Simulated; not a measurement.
Input of a run:

The input input.yaml:

```yaml
crystal:
  lattice:
    - [3.82, 0.0, 0.0]
    - [-1.91, 3.3082170425, 0.0]
    - [0.0, 0.0, 6.19]
  atoms:
    - { symbol: Br, position: [0.6666666667, 0.3333333333, 0.75] }
    - { symbol: Br, position: [0.3333333333, 0.6666666667, 0.25] }
    - { symbol: Mn, position: [0.0, 0.0, 0.0], spin: 4.0 }
hamiltonian:
  xc: pbesol
  pseudopotentials: { kind: paw }
  hubbard: { sites: [{ species: Mn, l: d, u_eff: 2.0 }] }
magnetization:
  spin_polarized: true
kpoints:
  mp_grid: { grid: [8, 8, 5] }
  band_path:
    path:
      - [[0.0, 0.0, 0.0], [0.5, 0.0, 0.0], [0.3333333333, 0.3333333333, 0.0], [0.0, 0.0, 0.0], [0.0, 0.0, 0.5], [0.5, 0.0, 0.5], [0.3333333333, 0.3333333333, 0.5], [0.0, 0.0, 0.5]]
      - [[0.5, 0.0, 0.5], [0.5, 0.0, 0.0]]
      - [[0.3333333333, 0.3333333333, 0.0], [0.3333333333, 0.3333333333, 0.5]]
    npoints: 14
scf:
  occupations: { method: fermi_dirac, width: 0.05 }
  n_extra_bands: 7
output:
  forces: true
  stress: true
  eigenvalues: true
  fatbands: false
```

Potentials or basis: built-in PAW.

Command:

```console
$ dft run input.yaml --threads 2 --pin off --max-ram 5632MiB --backend cpu --events-out ev --progress --plain --runs-dir out
```

(1) What does it give for the net moment?

(2) Predict the absolute moment.

(3) Predict the band gap along the path.

Results:

(1) 5.00 μB per cell.

(2) 5.00 μB per cell.

(3) 2.39 eV, indirect (least direct gap 2.50 eV).

Caveat: the magnetic or orbital state may not be the lowest.

Run time: the PBEsol+U band structure behind this (3 atoms in its input) took 16 s of wall time on 2 threads of Arm Neoverse V1, with a peak memory of 0.53 GiB. The host was shared, so the time is rough. The program was a development build.
